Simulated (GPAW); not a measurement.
**Sn: relaxation of cell and atoms with PBEsol+D4**

Crystal: Sn.

```
Sn
1.0
    -2.94014    2.94014    1.59930
     2.94014   -2.94014    1.59930
     2.94014    2.94014   -1.59930
Sn
2
Direct
  0.00000 0.00000 0.00000
  0.75000 0.25000 0.50000
```

| Quantity | Value |
| --- | --- |
| Program | GPAW 26.7.0 |
| Task | relaxation of cell and atoms |
| Functional | PBEsol |
| Dispersion | D4 |
| Potentials or basis | PAW data sets generated in the run's folder for this functional |
| Cutoff | 600 eV |
| Basis | pw |
| k mesh | 7 × 7 × 7 |
| Occupations | fermi-dirac, width 0.05 eV |
| Spin | no spin polarisation |
| Maxiter | 150 |
| Optimizer | BFGS |
| Fmax | 0.02 eV/Å |
| Max steps | 60 |
| Convergence | density=1e-05 forces=0.0001 |

The relaxed volume is 25.99 Å³/atom. The relaxed cell is a = 4.355 Å, b = 4.355 Å, c = 4.355 Å, α = 97.54°, β = 97.54°, γ = 137.52° and the space group after relaxing (to 0.05 Å) is I4_1/amd (No. 141). The energy gained by relaxing is 18.2 meV/atom, the ionic steps are 6 and the pressure after relaxing is 0.0 GPa. The band gap on the k mesh is none (metal or under the smearing width) and the dispersion energy per atom is -0.256 eV.

The path:
| step | energy change (eV) | largest force (eV/Å) | pressure (GPa) | volume (Å³) |
| --- | --- | --- | --- | --- |
| 1 | 0.0000 | 0.0000 | -3.24 | 55.30 |
| 2 | -0.0122 | 0.0000 | -2.69 | 54.64 |
| 3 | -0.0358 | 0.0000 | 0.30 | 51.73 |
| 4 | -0.0360 | 0.0000 | 0.00 | 51.99 |
| 5 | -0.0361 | 0.0000 | 0.00 | 51.99 |
| 6 | -0.0364 | 0.0000 | 0.01 | 51.98 |

Final structure:
```
Sn
1.0
    -2.87005    2.87005    1.57773
     2.87005   -2.87005    1.57773
     2.87005    2.87005   -1.57773
Sn
2
Cartesian
  0.0000 0.0000 0.0000
  0.0000 2.8700 0.7889
```

Levels at points of the mesh, in eV from the Fermi level:
```
           k point  band 11  band 12  band 13  band 14  band 15  band 16  band 17  band 18
(0.00, 0.00, 0.00)   -11.42    -3.37    -2.03    -2.03     2.96     6.54     6.54     7.02
```

It took 4.7 min on 1 thread of AMD EPYC 7571, with other jobs on the host, peak memory 0.26 GiB.

Caveat: the real-space grid changes only in steps as the cell moves; pairwise dispersion overbinds metals, which lowers pressure and volume.
